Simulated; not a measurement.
Method: DFT PBE, scalar-relativistic, plane waves, PAW. Settings: cutoff 420 eV, Γ-centred meshes spaced at most about 0.3 Å⁻¹, and about 0.25 Å⁻¹ or finer for metals (2π included), Gaussian smearing. No spin polarisation in the final relaxations.

All energies are static (0 K, no zero-point motion).

Two forms of HfSi were relaxed alike.

A.

```
Hf Si
1.0
     0.00000    2.67751    2.67751
     2.67751    0.00000    2.67751
     2.67751    2.67751    0.00000
Hf Si
1 1
Direct
  0.50000 0.50000 0.50000
  0.00000 0.00000 0.00000
```

B.

```
Hf Si
1.0
     6.89646    0.00000    0.00000
     0.00000    3.79512    0.00000
     0.00000    0.00000    5.24809
Hf Si
4 4
Direct
  0.17572 0.25000 0.62644
  0.32428 0.75000 0.12644
  0.67572 0.25000 0.87356
  0.82428 0.75000 0.37356
  0.04312 0.25000 0.14013
  0.45688 0.75000 0.64013
  0.54312 0.25000 0.35987
  0.95688 0.75000 0.85987
```

Question: Which is lower in energy, and by how much?

Answer: B is lower, by 251 meV/atom. A has the rock salt type, space group Fm-3m (No. 225), 19.2 Å³/atom and no gap on its mesh; B has the FeB type, space group Pnma (No. 62), 17.2 Å³/atom and no gap. Counting Si atoms around Hf (those within 1.25 times the shortest such distance or 1.15 times the sum of covalent radii), A has Hf 6 and B has Hf 7. B holds Si–Si chains (shortest 2.47 Å); in A the shortest Si–Si distance is 3.79 Å. The denser one is the lower, and pressure would at first widen the difference. Origin: A was invented; B is a cell as deposited in COD, relaxed.

These runs have no spin–orbit coupling, which can matter for Hf. Cells relaxed within their symmetry can be saddle points.

Cost: of two of the runs behind this (PBE cell relaxation; inputs of 2 to 8 atoms), the shorter took 37 s of wall time and the longer 6.7 min, on one thread of Arm Neoverse V1. Launch command: `dft run input.yaml --threads 1 --pin off --max-ram 2560MiB --backend cpu --events-out ev --progress --plain --runs-dir out`. The hosts were shared, so the times are rough. The program was a development build.
